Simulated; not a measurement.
Runs of the program on ThSb. It takes space group Fm-3m (No. 225, cubic). Conventional cell: a = 6.318 Å, b = 6.318 Å, c = 6.318 Å, α = 90.00°, β = 90.00°, γ = 90.00°. Around Th (site symmetry m-3m) lie 6 Sb at 3.16 Å. Sb (site symmetry m-3m) has 6 Th at 3.16 Å as nearest neighbours.

```csv
level,cutoff (eV),gap on the mesh (eV),pressure (GPa),relaxed volume (Å³/atom)
r2SCAN,500,none,0.0,32.40
BLYP,420,none,0.0,(a)
RPBE,420,none,0.0,32.94
revPBE,420,none,0.0,32.76
r2SCAN+D3(BJ),500,none,0.0,(b)
```

Alike in all rows: task relaxation of cell and atoms; potentials or basis built-in PAW; no spin polarisation; cell relaxed; k mesh 7 × 7 × 7; smearing fermi-dirac 0.05 eV.

Estimate the missing entries.

(a) 34.13; (b) 31.97.

Caveats: the plane-wave basis is chosen anew once the cell has moved, so the energies of steps on either side of that aren't comparable; spin-orbit coupling is left out, which moves the levels of the heavy elements; the PAW data sets come from PBE, with cores solved anew for the run's functional, which leaves a small shift of forces and pressure; the magnetic or orbital state may not be the lowest (some runs); pairwise dispersion overbinds metals, which lowers pressure and volume (some runs); the dispersion damping was fitted for another functional or another form of the correction (some runs).

A k mesh can miss the band edges, and the runs leave out spin-orbit coupling on Sb, Th.

A gap of «none» marks a metal or a gap under the smearing width.

Wall-clock times with 2 atoms in the input: RPBE cell relaxation, 5.1 s; revPBE cell relaxation, 5.4 s; BLYP cell relaxation, 5.8 s; r2SCAN+D3(BJ) cell relaxation, 14 s; r2SCAN cell relaxation, 17 s. They ran on 2 threads of Arm Neoverse V1. This isn't a like-for-like benchmark. The hosts were shared, so the times are rough. The program was a development build.
